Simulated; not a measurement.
Start of a relaxation, 1 CHF3 a cell, upright, over a top F site (MgF2, P4_2/mnm (No. 136), (1 1 0) face):

```yaml
crystal:
  lattice:
    - [6.15247, 0.00000, 0.00000]
    - [0.00000, 6.58766, 0.00000]
    - [0.00000, 0.00000, 26.12818]
  atoms:
    - { symbol: F, position: [0.00000, 0.00000, 0.30618] }
    - { symbol: F, position: [0.50000, 0.00000, 0.30618] }
    - { symbol: Mg, position: [0.00000, 0.50000, 0.35582] }
    - { symbol: Mg, position: [0.50000, 0.50000, 0.35582] }
    - { symbol: Mg, position: [0.25000, 0.00000, 0.35582] }
    - { symbol: Mg, position: [0.75000, 0.00000, 0.35582] }
    - { symbol: F, position: [0.25000, 0.30311, 0.35582] }
    - { symbol: F, position: [0.75000, 0.30311, 0.35582] }
    - { symbol: F, position: [0.25000, 0.69689, 0.35582] }
    - { symbol: F, position: [0.75000, 0.69689, 0.35582] }
    - { symbol: F, position: [0.00000, 0.00000, 0.40546] }
    - { symbol: F, position: [0.50000, 0.00000, 0.40546] }
    - { symbol: F, position: [0.00000, 0.50000, 0.43236] }
    - { symbol: F, position: [0.50000, 0.50000, 0.43236] }
    - { symbol: Mg, position: [0.00000, 0.00000, 0.47913] }
    - { symbol: Mg, position: [0.50000, 0.00000, 0.47913] }
    - { symbol: Mg, position: [0.25000, 0.50000, 0.48837] }
    - { symbol: Mg, position: [0.75000, 0.50000, 0.48837] }
    - { symbol: F, position: [0.25000, 0.81202, 0.48740] }
    - { symbol: F, position: [0.75000, 0.81202, 0.48740] }
    - { symbol: F, position: [0.25000, 0.18798, 0.48740] }
    - { symbol: F, position: [0.75000, 0.18798, 0.48740] }
    - { symbol: F, position: [0.00000, 0.50000, 0.53186] }
    - { symbol: F, position: [0.50000, 0.50000, 0.53186] }
    - { symbol: F, position: [0.75000, 0.18798, 0.58085] }
    - { symbol: C, position: [0.85281, 0.14617, 0.62666] }
    - { symbol: F, position: [0.87225, 0.93855, 0.63254] }
    - { symbol: F, position: [0.73200, 0.22469, 0.66660] }
    - { symbol: H, position: [0.01677, 0.21626, 0.62666] }
```

Computed with an electronic-structure code, DFT PBE+D3(BJ), scalar-relativistic, plane waves, PAW. Plane waves to 420 eV, a k mesh through Γ of 3×3×1 on the computed 29-atom cell and Gaussian smearing (0.05 eV); no spin polarisation. The cell repeats along c with a dipole correction in the vacuum.

Atoms 1, 2, 3, 4, 5, 6, 7, 8, 9, 10, 11, 12 (counted from 1) are held. The cell is fixed. Force threshold 0.04 eV/Å.

Question: Where does it end?

Answer: The energy falls by 0.610 eV in 36 steps, to:

```
CELL_PARAMETERS angstrom
6.15247 0.00000 0.00000
0.00000 6.58766 0.00000
0.00000 0.00000 26.12818
ATOMIC_POSITIONS crystal
F 0.00000 0.00000 0.30618
F 0.50000 0.00000 0.30618
Mg 0.00000 0.50000 0.35582
Mg 0.50000 0.50000 0.35582
Mg 0.25000 0.00000 0.35582
Mg 0.75000 0.00000 0.35582
F 0.25000 0.30311 0.35582
F 0.75000 0.30311 0.35582
F 0.25000 0.69689 0.35582
F 0.75000 0.69689 0.35582
F 0.00000 0.00000 0.40546
F 0.50000 0.00000 0.40546
F 0.00320 0.50422 0.43218
F 0.49700 0.50414 0.43216
Mg 0.00007 0.00120 0.47968
Mg 0.50041 0.00138 0.47964
Mg 0.25020 0.49992 0.48835
Mg 0.75006 0.50371 0.48420
F 0.25035 0.81113 0.48854
F 0.75002 0.81059 0.48421
F 0.25025 0.19035 0.48584
F 0.75020 0.19372 0.48159
F 0.99371 0.49225 0.53141
F 0.50656 0.49222 0.53140
F 0.93209 0.02702 0.57006
C 0.75375 0.12445 0.59046
F 0.75573 0.09286 0.64065
F 0.57302 0.02894 0.57086
H 0.75461 0.28551 0.57996
```

The end is the local minimum or symmetric point that this start leads to. The slab is only 5.9 Å thick, so the energy isn't converged with thickness.

Cost: 1 run of about 81 core-minutes, on Arm Neoverse V1 (shared hosts).